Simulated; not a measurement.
**SiO2: frozen normal mode**

Method: DFT PBE+D3(BJ), scalar-relativistic, plane waves, PAW. Cutoff 420 eV, Γ-centred 6×6×4 k-points, Gaussian smearing of 0.05 eV. No spin polarisation. Energies are free energies at this smearing, counted from the undisturbed cell; pressure is positive in compression.

The undisturbed cell (relaxed at this level):

```xyz
9
Lattice="4.9153 0.0000 0.0000 -2.4576 4.2568 0.0000 0.0000 0.0000 5.4221" Properties=species:S:1:pos:R:3 pbc="T T T"
Si    2.2911    0.0000    3.6147
Si   -1.1456    1.9842    1.8074
Si    1.3121    2.2726    0.0000
O     0.3387    1.7459    1.1941
O     0.7763    3.6771    4.8088
O    -1.1150    3.0905    3.0015
O     1.3426    1.1663    4.2280
O     2.7964    2.5109    0.6133
O     3.2339    0.5796    2.4206
```

A zone-centre mode of this cell is frozen in: each atom moves by x times its row below, so x is the largest displacement.
```
atom ux uy uz
 Si1   1.000   0.000   0.000
 Si2  -0.500   0.866   0.000
 Si3  -0.500  -0.866   0.000
  O4  -0.100   0.566   0.763
  O5  -0.440  -0.370   0.763
  O6   0.540  -0.196   0.763
  O7   0.540   0.196  -0.763
  O8  -0.100  -0.566  -0.763
  O9  -0.440   0.370  -0.763
```

```
  x (Å)  ΔE (meV/cell) force along the mode (eV/Å) pressure (GPa) gap on the mesh (eV)
-0.3000         3836.7                        28.04            -4.6                  4.05
-0.2250         2056.1                        19.61            -3.9                  4.73
-0.1500          870.9                        12.16            -2.5                  5.29
-0.0750          207.9                         5.67            -1.0                  5.70
 0.0000            0.0                        -0.01             0.0                  5.83
 0.0750          196.5                        -5.17             0.1                  5.68
 0.1500          773.1                       -10.21            -0.9                  5.23
 0.2250         1733.1                       -15.44            -2.9                  4.54
 0.2625         2363.2                       -18.18            -4.2                  4.13
 0.3000         3097.1                       -20.97            -5.5                  3.69
```

Timing: 10 of the runs behind this (PBE+D3(BJ) single point; inputs of 9 atoms) took 1.8 to 2.5 s of wall time each (median 1.9 s), on 2 threads of Intel Xeon 6975P-C (Granite Rapids). Launch command: `dft run input.yaml --threads 2 --pin off --max-ram 5120MiB --backend cpu --events-out ev --progress --plain --runs-dir out`. The hosts were shared with other jobs. The program was a development build.
